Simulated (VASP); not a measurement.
Ti3Nb:

```
Nb Ti
1.0
     4.13343    0.00000    0.00000
     0.00000    4.13343    0.00000
     0.00000    0.00000    4.13343
Nb Ti
1 3
Direct
  0.00000 0.00000 0.00000
  0.50000 0.50000 0.00000
  0.50000 0.00000 0.50000
  0.00000 0.50000 0.50000
```

The cell comes from a database or a generator and needn't be the stable form of this composition.

| Item | Value |
| --- | --- |
| Program | VASP 6.6.1 |
| Task | single point |
| Functional | PBEsol |
| Potentials or basis | VASP PAW PBE potentials, release 64 (Nb_sv, Ti_sv) |
| Cutoff | 520 eV |
| k mesh | 7 × 7 × 7 |
| Occupations | fermi-dirac, width 0.05 eV |
| Spin | no spin polarisation |

On this cell: pressure -5.2 GPa; largest force zero by symmetry; band gap on the k mesh none (metal or under the smearing width).

The same run follows on a disturbed copy (atoms moved at random, drawn with an rms of 0.05 Å):

```xyz
4
Lattice="4.1334 0.0000 0.0000 0.0000 4.1334 0.0000 0.0000 0.0000 4.1334" Properties=species:S:1:pos:R:3 pbc="T T T"
Nb   -0.0398    0.0584    0.0514
Ti    2.0204    2.0302   -0.0045
Ti    2.0632   -0.0343    2.0460
Ti   -0.0519    2.1032    2.0620
```

Problem. What does the disturbed cell give?

Solution. The energy (extrapolated to zero smearing) moves by +10.1 meV/atom; pressure -5.0 GPa; largest force 0.571 eV/Å; band gap on the k mesh none (metal or under the smearing width).

Forces on the atoms (eV/Å):
```
Nb   0.098 -0.380 -0.414
Ti  -0.006  0.292 -0.049
Ti  -0.227  0.170  0.269
Ti   0.134 -0.081  0.194
```

Stress tensor (GPa, compression positive):
```
-4.78 -0.03  0.02
-0.03 -4.86  0.04
 0.02  0.04 -5.31
```

Caveats: the PAW data sets were made with another functional, which shifts forces and pressure a little.

Of two timed runs behind this (PBEsol single point; inputs of 4 atoms), the shorter took 21 s of wall time and the longer 3.2 min, on one MPI rank of Intel Xeon 6975P-C (Granite Rapids). Launch command: `mpirun -np 1 vasp_std > vasp.out`. The hosts were shared, so the times are rough.
